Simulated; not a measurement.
# MnRh (Pm-3m): further runs, part 2 of 2

The steps go on from the part before.

### Step 5. Relaxation of cell and atoms, PBEsol, collinear spin, ferromagnetic start, target pressure 20 GPa, at which the enthalpy is minimised

input.yaml reads:

```yaml
crystal:
  lattice:
    - [3.044, 0.0, 0.0]
    - [0.0, 3.044, 0.0]
    - [0.0, 0.0, 3.044]
  atoms:
    - { symbol: Rh, position: [0.5, 0.5, 0.5], spin: 0.6 }
    - { symbol: Mn, position: [0.0, 0.0, 0.0], spin: 4.0 }
kpoints:
  mp_grid: { grid: [9, 9, 9] }
scf:
  occupations: { method: fermi_dirac, width: 0.05 }
hamiltonian:
  xc: pbesol
  pseudopotentials: { kind: all_electron, lapw: { basis_error: 0.001 } }
magnetization:
  spin_polarized: true
output:
  forces: true
  stress: true
relax:
  f_tol: 0.01
  max_steps: 60
  cell: { p_target: 20 }
```

Potentials or basis: all-electron LAPW, scalar-relativistic.

On the command line:

```console
$ dft run input.yaml --threads 2 --pin off --max-ram 6144MiB --backend cpu --events-out ev --progress --plain --runs-dir out
```

The program printed:

```text
Warning: RAYON_NUM_THREADS=2 ignored (pool sized by the plan → 2); use --threads N
The last accepted step is kept in <dir> (removed where the run ends without a failure and the disk answers)
LAPW: plane waves up to 8.821 Å⁻¹, error target 1.0e-3 eV per atom; small_component_spin mean_spin; Mn in spheres of 1.254 Å, 15 of its electrons in bands, Dirac shells []; Rh in spheres of 1.303 Å, 27 of its electrons in bands, Dirac shells [] (how accurate: hamiltonian.pseudopotentials.lapw.basis_error, Limitations)
Engine: dft, aarch64-unknown-linux-gnu
Pseudopotentials: kind: all_electron
Pseudopotential: Rh, LAPW, valence charge 27, lapw/all_electron/scalar/gaussian/Rh, Koelling and Harmon's equation, gaussian nucleus
Pseudopotential: Mn, LAPW, valence charge 15, lapw/all_electron/scalar/gaussian/Mn, Koelling and Harmon's equation, gaussian nucleus
Functional definition: PBEsol
  exchange = pbesol_x
  correlation = pbesol_c
Crystal: 2 atoms, lattice volume = 28.206 Å³
Basis set: ecut = 296.47616492662263 eV, 341 PW (Γ), exchange–correlation at level 2
Bands: 28, of which v1, the nominal top of the filled ones, is band 21 counted from 1 (20 counted from 0)
Symmetry: 48 space group operations
Space group: Pm-3m (ITA 221), of the structure as read, at distance tolerance 3.0e-5 Å
Magnetic group: BNS 221.92 (UNI 1594), of the structure as read, at distance tolerance 3.0e-5 Å
k-points: 35 of 729
Non-local potential: Rh, projectors of the file, none
Non-local potential: Mn, projectors of the file, none
Initial density: superposition of atomic densities (chi_scale 0.1, normalization cell)
Starting moments: Σ|m| = 4.6 μB on 2 of 2 sites
Initial wavefunctions: plane waves of lowest kinetic energy (no species holds an atomic orbital)
Functional: x = pbesol(κ = 0.804, μ = 0.12345679012345678), c = pbesol(β = 0.046)
iter 1 solved again at ethr=6.59e-4 eV; its pass at ethr=1.00e-1 eV (dr2=2.77e-1 eV) is discarded
SCF iter   1: F=—  HF=-161620.804666 eV  |F-HF|=—  |Δ(HF+E_count)|=         —  Δρ=1.96e-2 (↑1.72e-2 ↓1.96e-2)  dr2=2.77e-1  dr2_m=2.41e-2  M=4.096 μB ∫|m|=4.108 μB  β_m=0.30  ethr=6.59e-4  ⟨swp⟩=2.6  Hψ=13073  notcnv=0
Mixer restart at iter 1: flushing history
preconditioner: auto → none  [metal: Δε(μ)=0.022 eV  Ē_g=9.011 eV  σ=0.050 eV  W_gap=0.11  n_scr=6 (ndim 8)  ℏωp=28.0 eV  f_vac=0.000  D(μ)=2.24/eV (n_scr^D=26)  sad-step TF]
SCF iter   2: F=—  HF=-161621.116084 eV  |F-HF|=—  |Δ(HF+E_count)|=         —  Δρ=1.09e-2 (↑9.80e-3 ↓1.09e-2)  dr2=5.23e-2  dr2_m=1.19e-2  M=4.094 μB ∫|m|=4.112 μB  β_m=0.30  ethr=6.59e-4  ⟨swp⟩=2.1  Hψ=5953  notcnv=0
Mixer restart at iter 2: flushing history
SCF iter   3: F=—  HF=-161621.231915 eV  |F-HF|=—  |Δ(HF+E_count)|=   1.16e-1  Δρ=7.14e-3 (↑5.93e-3 ↓7.14e-3)  dr2=1.57e-2  dr2_m=5.84e-3  M=4.095 μB ∫|m|=4.119 μB  β_m=0.46  ethr=1.25e-4  ⟨swp⟩=2.1  Hψ=5792  notcnv=0
SCF iter   4: F=—  HF=-161621.315754 eV  |F-HF|=—  |Δ(HF+E_count)|=         —  Δρ=3.72e-3 (↑1.97e-3 ↓3.72e-3)  dr2=5.42e-3  dr2_m=1.07e-3  M=4.089 μB ∫|m|=4.124 μB  β_m=0.51  ethr=3.73e-5  ⟨swp⟩=2.4  Hψ=5702  notcnv=0
the basis was enlarged: its passes take 1.7 MiB over the memory plan, 2 of 2 planned eigensolver slots
iter 5 solved again at ethr=8.66e-7 eV; its pass at ethr=1.29e-5 eV (dr2=3.64e-4 eV) is discarded
SCF iter   5: F=—  HF=-161621.336727 eV  |F-HF|=—  |Δ(HF+E_count)|=   2.10e-2  Δρ=1.32e-3 (↑1.32e-3 ↓8.64e-4)  dr2=3.64e-4  dr2_m=2.54e-4  M=4.081 μB ∫|m|=4.123 μB  β_m=0.55  ethr=8.66e-7  ⟨swp⟩=2.0  Hψ=9563  notcnv=0
SCF iter   6: F=—  HF=-161621.337273 eV  |F-HF|=—  |Δ(HF+E_count)|=   5.46e-4  Δρ=8.46e-4 (↑4.06e-4 ↓8.46e-4)  dr2=2.97e-4  dr2_m=7.26e-5  M=4.080 μB ∫|m|=4.126 μB  β_m=0.64  ethr=8.66e-7  ⟨swp⟩=2.5  Hψ=5749  notcnv=0
SCF iter   7: F=—  HF=-161621.337193 eV  |F-HF|=—  |Δ(HF+E_count)|=   7.92e-5  Δρ=2.22e-4 (↑1.81e-4 ↓2.22e-4)  dr2=9.93e-6  dr2_m=8.85e-6  M=4.079 μB ∫|m|=4.126 μB  β_m=0.64  ethr=7.08e-7  ⟨swp⟩=2.0  Hψ=5484  notcnv=0
[... 48 lines left out ...]
SCF iter   4: F=—  HF=-161621.269955 eV  |F-HF|=—  |Δ(HF+E_count)|=   4.14e-5  Δρ=3.86e-5 (↑6.22e-6 ↓3.86e-5)  dr2=5.27e-7  dr2_m=9.89e-8  M=3.922 μB ∫|m|=3.952 μB  β_m=0.64  ethr=3.25e-9  ⟨swp⟩=3.0  Hψ=6071  notcnv=0
SCF iter   5: F=—  HF=-161621.269962 eV  |F-HF|=—  |Δ(HF+E_count)|=   7.01e-6  Δρ=2.14e-5 (↑1.35e-5 ↓2.14e-5)  dr2=6.44e-8  dr2_m=5.60e-8  M=3.921 μB ∫|m|=3.952 μB  β_m=0.64  ethr=1.26e-9  ⟨swp⟩=3.0  Hψ=6073  notcnv=0
iter 6 solved again at ethr=1.42e-11 eV; its pass at ethr=1.53e-10 eV (dr2=5.97e-9 eV) is discarded
SCF iter   6: F=—  HF=-161621.269962 eV  |F-HF|=—  |Δ(HF+E_count)|=   5.34e-7  Δρ=3.80e-6 (↑3.80e-6 ↓1.99e-6)  dr2=5.97e-9  dr2_m=9.07e-10  M=3.921 μB ∫|m|=3.952 μB  β_m=0.73  ethr=1.42e-11  ⟨swp⟩=2.0  Hψ=9959  notcnv=0
SCF iter   7: F=-161621.269962 eV  HF=-161621.269962 eV  |F-HF|=5.83e-8  |Δ(HF+E_count)|=   1.03e-7  Δρ=5.17e-6 (↑3.81e-6 ↓5.17e-6)  dr2=2.57e-8  dr2_m=3.56e-10  M=3.921 μB ∫|m|=3.952 μB  ethr=1.42e-11  ⟨swp⟩=3.0  Hψ=6076  notcnv=0
SCF 4 converged in 7 iterations: F = -161621.269962 eV  dr2 = 2.57e-8
relax step   4: F+E_penalty+E_count = -161621.26996222 eV  Δ(F+E_penalty+E_count) = +9.914e-3 eV  max|allowed force component| = 1.052e-30 eV/Å  Δτ_max = 0.0000 Å  P = +19.991 GPa  Ω = 24.602 Å³  (7 SCF iters, accepted)
iter 1 solved again at ethr=3.05e-12 eV; its pass at ethr=1.00e-1 eV (dr2=1.28e-9 eV) is discarded
SCF iter   1: F=—  HF=-161621.269963 eV  |F-HF|=—  |Δ(HF+E_count)|=         —  Δρ=1.16e-6 (↑1.16e-6 ↓7.50e-7)  dr2=7.23e-10  dr2_m=1.92e-11  M=3.921 μB ∫|m|=3.952 μB  β_m=0.65  ethr=7.05e-12 (applied; sched 3.05e-12)  ⟨swp⟩=5.6  Hψ=11042  notcnv=0  reapply=8
preconditioner: auto → none  [metal: Δε(μ)=0.105 eV  Ē_g=9.951 eV  σ=0.050 eV  W_gap=0.48  n_scr=0 (ndim 8)  ℏωp=29.9 eV  f_vac=0.000  D(μ)=1.47/eV (n_scr^D=18)]
SCF iter   2: F=—  HF=-161621.269963 eV  |F-HF|=—  |Δ(HF+E_count)|=   1.22e-8  Δρ=4.86e-7 (↑4.86e-7 ↓3.82e-7)  dr2=1.52e-10  dr2_m=4.48e-12  M=3.921 μB ∫|m|=3.952 μB  β_m=0.59  ethr=5.59e-12 (applied; sched 1.72e-12)  ⟨swp⟩=3.0  Hψ=5958  notcnv=0
SCF iter   3: F=-161621.269963 eV  HF=-161621.269963 eV  |F-HF|=4.51e-9  |Δ(HF+E_count)|=   6.14e-9  Δρ=1.58e-6 (↑1.06e-6 ↓1.58e-6)  dr2=2.05e-9  dr2_m=4.69e-11  M=3.921 μB ∫|m|=3.952 μB  ethr=5.05e-12 (applied; sched 1.00e-12)  ⟨swp⟩=2.6  Hψ=5549  notcnv=0
SCF 5 converged in 3 iterations: F = -161621.269963 eV  dr2 = 2.05e-9
relax step   5: F+E_penalty+E_count = -161621.26996340 eV  Δ(F+E_penalty+E_count) = -1.173e-6 eV  max|allowed force component| = 2.892e-30 eV/Å  Δτ_max = 0.0000 Å  P = +19.990 GPa  Ω = 24.602 Å³  stress off target by 9.70e-3 GPa  SCF on the basis re-selected at this cell (its energy is not comparable with the rows above)  (3 SCF iters)
basis re-selected at this cell: Δ(F+E_penalty+E_count) = -1.173e-6 eV, ΔP = -0.001 GPa vs the last step (what re-selecting the basis moved, after the strain that the cell walked since its last selection, with what the two solves' SCF thresholds leave and, on support functions, any second-order correction that the steps lacked; it is no measure of the basis error at this ecutwfc). This SCF's stress stands 9.70e-3 GPa from its target on what of the cell is left free (relax.cell.stress_tol is 5.00e-2 GPa) and its largest allowed force component is 2.89e-30 eV/Å (relax.f_tol is 1.00e-2 eV/Å): within both
SCF converged after 3 iterations
Magnetization: 3.9212 μB (22.9606 up, 19.0394 down)
Absolute magnetization: 3.9516 μB (∫|ρ↑−ρ↓|)
Spin contamination: 0.0756 ħ² per cell (⟨S²⟩ above its minimum at these occupations)
Per-site moments (μB) at R_I (Å): [(0.623190200028656, 1.2448484632197956), (3.2191075552426387, 1.1983657021568197)]
Free energy (F): -161621.269963 eV
Harris-Foulkes:  -161621.269963 eV  (|F-HF|=4.51e-9)
Internal energy: -161621.257359 eV  (E = F + TS)
E sigma→0 (E₀):  -161621.263661 eV
Entropy (-TS):   -0.012605 eV (-6.302 meV/atom)
Fermi energy:    23.063732 eV
--- Per-component energies (eV) ---
  E_band       = -2933.011582
  E_kinetic    = 167445.771036
  E_xc         = -5111.827349
  E_electrostatic = -323955.201046  (all electrons and nuclei)
  E_smearing   = -0.012605  (= −TS)
  E_closure    = 0.000000  (closes the sum)
  E_atoms      = -161602.989074  (free atoms, spherical and without spin; not in F)
  Σ components = -161621.269963   (vs F -161621.269963, Δ=0.00e0)
  Basis errors (estimates in eV, not in F): energy 3.2e-4 per atom: plane waves 2.7e-4 (1.4e-4 summed), levels above the bands 7.2e-97, relativity 2.7e-8, radial functions 4.7e-5, core shells 2.9e-6; eigenvalues (radial functions only) 8.8e-7; not estimated: angular momenta, meshes, grids; target (lapw.basis_error) 1.0e-3; muffin-tin radii Mn 1.198 Å, Rh 1.245 Å
--- Forces (eV/Å), atoms counted from 1 ---
  atom   1  Rh    -0.00000000     0.00000000     0.00000000
  atom   2  Mn     0.00000000     0.00000000     0.00000000
  max |Σ_I F_I| component: 2.10e-30 eV/Å
--- Stress (GPa, compression-positive) ---
       19.990303       0.000000       0.000000
        0.000000      19.990303      -0.000000
        0.000000      -0.000000      19.990303
  P = ⅓ Tr σ = 19.9903 GPa (199.903 kbar)
--- Relaxed structure (4 steps of the walk, 4 accepted, 1 SCFs on fresh bases) ---
  F+E_penalty+E_count = -161621.26996340 eV   max|allowed force component| = 2.892e-30 eV/Å   (the final SCF, on the basis selected at the relaxed cell)
  cell:  # Å, volume = 24.6024 Å³
    - [2.9084337671907843, 4.49383653690355e-34, -7.061743129419864e-34]
    - [6.419766481290786e-34, 2.9084337671907843, 6.419766481290786e-35]
    - [-3.209883240645393e-34, 6.419766481290786e-35, 2.9084337671907843]
  atoms:
    - { symbol: Rh, position: [0.49999999999999994, 0.49999999999999994, 0.49999999999999994] }
    - { symbol: Mn, position: [-1.723306900243413e-48, -3.2046766708356947e-35, -3.1634854539869065e-35] }
```

It took 42 s on 2 threads of Arm Neoverse V2, shared host; peak memory 0.47 GiB.

Results:

| Item | Value |
| --- | --- |
| Free energy | -161621.2700 eV |
| Relaxed volume | 12.30 Å³/atom |
| Relaxed cell | a = 2.908 Å, b = 2.908 Å, c = 2.908 Å, α = 90.00°, β = 90.00°, γ = 90.00° |
| Space group after relaxing (to 0.05 Å) | Pm-3m (No. 221) |
| Energy change on relaxing (the enthalpy is what falls) | +33.6 meV/atom |
| Ionic steps | 5 |
| Pressure after relaxing | 20.0 GPa |
| Net moment | 3.92 μB per cell |
| Absolute moment | 3.95 μB per cell |
| Site moments | Rh +0.62; Mn +3.22 μB |

Step by step:
| step | energy change (eV) | largest force (eV/Å) | volume (Å³) |
| --- | --- | --- | --- |
| 1 | 0.0000 | 0.0000 | 28.21 |
| 2 | 0.1160 | 0.0000 | 24.25 |
| 3 | 0.0573 | 0.0000 | 24.68 |
| 4 | 0.0672 | 0.0000 | 24.60 |
| 5 | 0.0672 | 0.0000 | 24.60 |

Final structure:
```yaml
crystal:
  lattice:
    - [2.90843, 0.00000, 0.00000]
    - [0.00000, 2.90843, 0.00000]
    - [0.00000, 0.00000, 2.90843]
  atoms:
    - { symbol: Rh, position: [0.50000, 0.50000, 0.50000] }
    - { symbol: Mn, position: [0.00000, 0.00000, 0.00000] }
```

### Step 6. Relaxation of cell and atoms, PBEsol, collinear spin, ferromagnetic start, target pressure 30 GPa, at which the enthalpy is minimised

Edit input.yaml of step 5 so:

```diff
@@ -23,2 +23,2 @@
   max_steps: 60
-  cell: { p_target: 20 }
+  cell: { p_target: 30 }
```

Potentials or basis: all-electron LAPW, scalar-relativistic.

On the command line:

```console
$ dft run input.yaml --threads 2 --pin off --max-ram 6144MiB --backend cpu --events-out ev --progress --plain --runs-dir out
```

The program printed:

```text
Warning: RAYON_NUM_THREADS=2 ignored (pool sized by the plan → 2); use --threads N
The last accepted step is kept in <dir> (removed where the run ends without a failure and the disk answers)
LAPW: plane waves up to 8.821 Å⁻¹, error target 1.0e-3 eV per atom; small_component_spin mean_spin; Mn in spheres of 1.254 Å, 15 of its electrons in bands, Dirac shells []; Rh in spheres of 1.303 Å, 27 of its electrons in bands, Dirac shells [] (how accurate: hamiltonian.pseudopotentials.lapw.basis_error, Limitations)
Engine: dft, aarch64-unknown-linux-gnu
Pseudopotentials: kind: all_electron
Pseudopotential: Rh, LAPW, valence charge 27, lapw/all_electron/scalar/gaussian/Rh, Koelling and Harmon's equation, gaussian nucleus
Pseudopotential: Mn, LAPW, valence charge 15, lapw/all_electron/scalar/gaussian/Mn, Koelling and Harmon's equation, gaussian nucleus
Functional definition: PBEsol
  exchange = pbesol_x
  correlation = pbesol_c
Crystal: 2 atoms, lattice volume = 28.206 Å³
Basis set: ecut = 296.47616492662263 eV, 341 PW (Γ), exchange–correlation at level 2
Bands: 28, of which v1, the nominal top of the filled ones, is band 21 counted from 1 (20 counted from 0)
Symmetry: 48 space group operations
Space group: Pm-3m (ITA 221), of the structure as read, at distance tolerance 3.0e-5 Å
Magnetic group: BNS 221.92 (UNI 1594), of the structure as read, at distance tolerance 3.0e-5 Å
k-points: 35 of 729
Non-local potential: Rh, projectors of the file, none
Non-local potential: Mn, projectors of the file, none
Initial density: superposition of atomic densities (chi_scale 0.1, normalization cell)
Starting moments: Σ|m| = 4.6 μB on 2 of 2 sites
Initial wavefunctions: plane waves of lowest kinetic energy (no species holds an atomic orbital)
Functional: x = pbesol(κ = 0.804, μ = 0.12345679012345678), c = pbesol(β = 0.046)
iter 1 solved again at ethr=6.59e-4 eV; its pass at ethr=1.00e-1 eV (dr2=2.77e-1 eV) is discarded
SCF iter   1: F=—  HF=-161620.804666 eV  |F-HF|=—  |Δ(HF+E_count)|=         —  Δρ=1.96e-2 (↑1.72e-2 ↓1.96e-2)  dr2=2.77e-1  dr2_m=2.41e-2  M=4.096 μB ∫|m|=4.108 μB  β_m=0.30  ethr=6.59e-4  ⟨swp⟩=2.6  Hψ=13073  notcnv=0
Mixer restart at iter 1: flushing history
preconditioner: auto → none  [metal: Δε(μ)=0.022 eV  Ē_g=9.011 eV  σ=0.050 eV  W_gap=0.11  n_scr=6 (ndim 8)  ℏωp=28.0 eV  f_vac=0.000  D(μ)=2.24/eV (n_scr^D=26)  sad-step TF]
SCF iter   2: F=—  HF=-161621.116084 eV  |F-HF|=—  |Δ(HF+E_count)|=         —  Δρ=1.09e-2 (↑9.80e-3 ↓1.09e-2)  dr2=5.23e-2  dr2_m=1.19e-2  M=4.094 μB ∫|m|=4.112 μB  β_m=0.30  ethr=6.59e-4  ⟨swp⟩=2.1  Hψ=5953  notcnv=0
Mixer restart at iter 2: flushing history
SCF iter   3: F=—  HF=-161621.231915 eV  |F-HF|=—  |Δ(HF+E_count)|=   1.16e-1  Δρ=7.14e-3 (↑5.93e-3 ↓7.14e-3)  dr2=1.57e-2  dr2_m=5.84e-3  M=4.095 μB ∫|m|=4.119 μB  β_m=0.46  ethr=1.25e-4  ⟨swp⟩=2.1  Hψ=5792  notcnv=0
[... 78 lines left out ...]
SCF 6 converged in 3 iterations: F = -161621.148870 eV  dr2 = 2.79e-9
relax step   6: F+E_penalty+E_count = -161621.14887027 eV  Δ(F+E_penalty+E_count) = -1.312e-6 eV  max|allowed force component| = 1.315e-30 eV/Å  Δτ_max = 0.0000 Å  P = +30.000 GPa  Ω = 23.822 Å³  stress off target by 4.42e-4 GPa  SCF on the basis re-selected at this cell (its energy is not comparable with the rows above)  (3 SCF iters)
basis re-selected at this cell: Δ(F+E_penalty+E_count) = -1.312e-6 eV, ΔP = +0.001 GPa vs the last step (what re-selecting the basis moved, after the strain that the cell walked since its last selection, with what the two solves' SCF thresholds leave and, on support functions, any second-order correction that the steps lacked; it is no measure of the basis error at this ecutwfc). This SCF's stress stands 4.42e-4 GPa from its target on what of the cell is left free (relax.cell.stress_tol is 5.00e-2 GPa) and its largest allowed force component is 1.31e-30 eV/Å (relax.f_tol is 1.00e-2 eV/Å): within both
SCF converged after 3 iterations
Magnetization: 3.8568 μB (22.9284 up, 19.0716 down)
Absolute magnetization: 3.8841 μB (∫|ρ↑−ρ↓|)
Spin contamination: 0.0686 ħ² per cell (⟨S²⟩ above its minimum at these occupations)
Per-site moments (μB) at R_I (Å): [(0.6392062116476822, 1.2315494601719343), (3.1358711492584153, 1.1855632851588382)]
Free energy (F): -161621.148870 eV
Harris-Foulkes:  -161621.148870 eV  (|F-HF|=5.68e-9)
Internal energy: -161621.136291 eV  (E = F + TS)
E sigma→0 (E₀):  -161621.142581 eV
Entropy (-TS):   -0.012579 eV (-6.290 meV/atom)
Fermi energy:    24.010085 eV
--- Per-component energies (eV) ---
  E_band       = -2898.160405
  E_kinetic    = 167449.783880
  E_xc         = -5112.666518
  E_electrostatic = -323958.253653  (all electrons and nuclei)
  E_smearing   = -0.012579  (= −TS)
  E_closure    = 0.000000  (closes the sum)
  E_atoms      = -161602.989074  (free atoms, spherical and without spin; not in F)
  Σ components = -161621.148870   (vs F -161621.148870, Δ=0.00e0)
  Basis errors (estimates in eV, not in F): energy 3.2e-4 per atom: plane waves 2.7e-4 (1.5e-4 summed), levels above the bands 3.1e-99, relativity 2.5e-8, radial functions 4.2e-5, core shells 4.0e-6; eigenvalues (radial functions only) 9.5e-7; not estimated: angular momenta, meshes, grids; target (lapw.basis_error) 1.0e-3; muffin-tin radii Mn 1.186 Å, Rh 1.232 Å
--- Forces (eV/Å), atoms counted from 1 ---
  atom   1  Rh    -0.00000000     0.00000000     0.00000000
  atom   2  Mn    -0.00000000     0.00000000     0.00000000
  max |Σ_I F_I| component: 2.63e-30 eV/Å
--- Stress (GPa, compression-positive) ---
       29.999558       0.000000      -0.000000
        0.000000      29.999558      -0.000000
       -0.000000      -0.000000      29.999558
  P = ⅓ Tr σ = 29.9996 GPa (299.996 kbar)
--- Relaxed structure (5 steps of the walk, 5 accepted, 1 SCFs on fresh bases) ---
  F+E_penalty+E_count = -161621.14887027 eV   max|allowed force component| = 1.315e-30 eV/Å   (the final SCF, on the basis selected at the relaxed cell)
  cell:  # Å, volume = 23.8223 Å³
    - [2.8773622989139716, 1.237309680417529e-33, 8.360742753368547e-34]
    - [1.3015073452304367e-33, 2.877362298913971, -6.419766481290786e-35]
    - [7.718766105239469e-34, -6.419766481290786e-35, 2.8773622989139716]
  atoms:
    - { symbol: Rh, position: [0.49999999999999994, 0.5, 0.49999999999999994] }
    - { symbol: Mn, position: [3.163485453986851e-35, -1.6476486739498343e-37, 5.994110957368393e-49] }
```

Wall time 49 s (2 threads of Arm Neoverse V2, shared host); peak memory 0.47 GiB.

What came out:

```
Free energy                                            : -161621.1489 eV
Relaxed volume                                         : 11.91 Å³/atom
Relaxed cell                                           : a = 2.877 Å, b = 2.877 Å, c = 2.877 Å, α = 90.00°, β = 90.00°, γ = 90.00°
Space group after relaxing (to 0.05 Å)                 : Pm-3m (No. 221)
Energy change on relaxing (the enthalpy is what falls) : +94.2 meV/atom
Ionic steps                                            : 6
Pressure after relaxing                                : 30.0 GPa
Net moment                                             : 3.86 μB per cell
Absolute moment                                        : 3.88 μB per cell
Site moments                                           : Rh +0.64; Mn +3.14 μB
```

Step by step:
| step | energy change (eV) | largest force (eV/Å) | volume (Å³) |
| --- | --- | --- | --- |
| 1 | 0.0000 | 0.0000 | 28.21 |
| 2 | 0.1117 | 0.0000 | 24.28 |
| 3 | 0.2125 | 0.0000 | 23.70 |
| 4 | 0.1876 | 0.0000 | 23.83 |
| 5 | 0.1883 | 0.0000 | 23.82 |
| 6 | 0.1883 | 0.0000 | 23.82 |

Final structure:
```
CELL_PARAMETERS angstrom
2.87736 0.00000 0.00000
0.00000 2.87736 0.00000
0.00000 0.00000 2.87736
ATOMIC_POSITIONS crystal
Rh 0.50000 0.50000 0.50000
Mn 0.00000 0.00000 0.00000
```

Caveat: the volume moved by over 15 %.

### Step 7. The runs side by side

| cell | pressure (GPa) | moment (μB) |
| --- | --- | --- |
| relaxed | 0.0 | 4.03 |
| relaxed to 5 GPa | 5.0 | 4.00 |
| relaxed to 10 GPa | 10.0 | 3.97 |
| relaxed to 20 GPa | 20.0 | 3.92 |
| relaxed to 30 GPa | 30.0 | 3.86 |

Alike in all rows: task relaxation of cell and atoms; level PBEsol; potentials or basis all-electron LAPW, scalar-relativistic; spin collinear, ferromagnetic start; k mesh 9 × 9 × 9; smearing fermi-dirac 0.05 eV; basis error allowed 0.001 eV/atom.

Caveats: the volume moved by over 15 % (some runs).

Compare energies only between runs with the same functional and basis.
